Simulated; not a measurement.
VPt3 under changes of volume

One of the cells (14.490 Å³/atom); the others are scaled copies at fixed shape and fractional positions:

```xyz
4
Lattice="3.8700 0.0000 0.0000 0.0000 3.8700 0.0000 0.0000 0.0000 3.8700" Properties=species:S:1:pos:R:3 pbc="T T T"
Pt    1.9350    1.9350    0.0000
Pt    1.9350    0.0000    1.9350
Pt    0.0000    1.9350    1.9350
V     0.0000    0.0000    0.0000
```

| Quantity | Value |
| --- | --- |
| Program | unnamed code |
| Functional | PBE |
| Potentials or basis | built-in PAW |
| Cutoff | 420 eV (not typed: the program's choice for these potentials) |
| k mesh | 7 × 7 × 7 |
| Occupations | fermi-dirac, width 0.05 eV |
| Spin | collinear spin, ferromagnetic start |
| Starting moments | [0.0, 0.0, 0.0, 2.0] μB |

```csv
volume (Å³/atom),energy over the lowest point (meV/atom),pressure (GPa),moment (μB per cell)
13.621,?,?,?
13.911,75.84,23.2,1.28
14.200,40.44,16.2,1.29
14.490,16.86,10.1,1.29
14.780,3.77,4.6,1.30
15.070,0.00,-0.2,1.30
15.360,4.45,-4.5,1.31
```

What does the run at 13.621 Å³/atom give?

Energy over the lowest point 124.49 meV/atom; pressure 30.9 GPa; moment 1.27 μB per cell.

Worked out: A Birch-Murnaghan fit of order 3 (a polynomial in V^(-2/3)) to the other rows has its minimum at 15.05 Å³/atom with B0 = V·E''(V) = 237 GPa and B' = 5.5. It gives 124.82 meV/atom at 13.621 Å³/atom, against the run's 124.49, and -dE/dV = 31.1 GPa, against 30.9. A straight line through the other rows of the moment, of slope 0.0187 μB per Å³/atom, extrapolates to 1.28 μB, against the run's 1.27.

Energies are extrapolated to zero smearing.

Cost: 7 timed runs behind this (PBE single point; inputs of 4 atoms) took 4.1 to 5.2 s of wall time each (median 4.3 s), on 2 threads of Arm Neoverse V1. Launch command: `dft run input.yaml --threads 2 --pin off --max-ram 5120MiB --backend cpu --events-out ev --progress --plain --runs-dir out`. The hosts were shared, so the times are rough. The program was a development build.
